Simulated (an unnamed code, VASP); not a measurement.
One calculation of FePt3, two programs

The input INCAR:

```
SYSTEM = FePt3
PREC = Accurate
ENCUT = 520
EDIFF = 1E-7
ISMEAR = -1
SIGMA = 0.05
LREAL = .FALSE.
LASPH = .TRUE.
NELM = 150
ALGO = Normal
ISIF = 2
LWAVE = .FALSE.
LCHARG = .FALSE.
ISPIN = 2
MAGMOM = 5.6 -5.6 0 0 0 0 0 0
LORBIT = 11
LMAXMIX = 4
GGA = PS
NBANDS = 52
ISYM = 0
```

KPOINTS

```
regular mesh
0
G
  3 6 6
  0 0 0
```

Contents of POSCAR:

```
FePt3
1.0
    7.7280000000      0.0000000000      0.0000000000
    0.0000000000      3.8640000000      0.0000000000
    0.0000000000      0.0000000000      3.8640000000
Fe Pt
2 6
Direct
    0.0000000000      0.0000000000      0.0000000000
    0.5000000000      0.0000000000      0.0000000000
    0.0000000000      0.5000000000      0.5000000000
    0.5000000000      0.5000000000      0.5000000000
    0.2500000000      0.0000000000      0.5000000000
    0.7500000000      0.0000000000      0.5000000000
    0.2500000000      0.5000000000      0.0000000000
    0.7500000000      0.5000000000      0.0000000000
```

Input for the unnamed code:

```yaml
crystal:
  lattice:
    - [7.728, 0.0, 0.0]
    - [0.0, 3.864, 0.0]
    - [0.0, 0.0, 3.864]
  atoms:
    - { symbol: Fe, position: [0.0, 0.0, 0.0], spin: 5.6 }
    - { symbol: Fe, position: [0.5, 0.0, 0.0], spin: -5.6 }
    - { symbol: Pt, position: [0.0, 0.5, 0.5] }
    - { symbol: Pt, position: [0.5, 0.5, 0.5] }
    - { symbol: Pt, position: [0.25, 0.0, 0.5] }
    - { symbol: Pt, position: [0.75, 0.0, 0.5] }
    - { symbol: Pt, position: [0.25, 0.5, 0.0] }
    - { symbol: Pt, position: [0.75, 0.5, 0.0] }
  symmetry: { detect: false, time_reversal: true }
magnetization:
  spin_polarized: true
hamiltonian:
  xc: pbesol
  pseudopotentials: { kind: paw }
basis:
  ecutwfc: 420
kpoints:
  mp_grid: { grid: [3, 6, 6] }
scf:
  occupations: { method: fermi_dirac, width: 0.05 }
output:
  forces: true
  stress: true
  write_density: true
  write_potential: true
  elf: true
  volumetric_format: npy
```

Alike in both runs: task single point; functional PBEsol; k mesh 3 × 6 × 6; occupations fermi-dirac, width 0.05 eV; collinear spin.

```csv
,VASP,unnamed code
version,VASP 6.6.1,unnamed code
potentials or method,"VASP PAW PBE potentials, release 64 (Fe, Pt)","PAW, plane waves, scalar-relativistic"
plane-wave cutoff (eV),520,420
valence electrons in the cell,76,140
```

|  | VASP | unnamed code | unnamed code less VASP |
| --- | --- | --- | --- |
| pressure (GPa) | -2.2 | -1.7 | +0.45 |
| largest component of the traceless stress (GPa) | 1.23 | 1.25 | +0.018 |
| net moment per atom (μB) | 0.00 | 0.00 | 0.000 |
| size of the moment on the site where the two differ most (μB) | 3.24 | 3.28 | +0.044 |

Site moments also hang on the region over which each program counts them. The two sets of potentials don't hold the same shells in valence. The unnamed code warned: «given_moment_on_shells».

Caveats: the PAW data sets were made with another functional, which shifts forces and pressure a little (VASP). The runs have no spin-orbit coupling, so splittings on Pt are missing.

How long it took:

- unnamed code: 219 s of wall time on 2 threads of an Intel Xeon Platinum 8488C (Sapphire Rapids), started by `dft run input.yaml --threads 2 --pin off --max-ram 5120MiB --backend cpu --events-out ev --progress --plain --runs-dir out`.

Each time is that of a single run on a shared host, so it is rough. A run may also have computed things that aren't shown. The unnamed code was a development build.
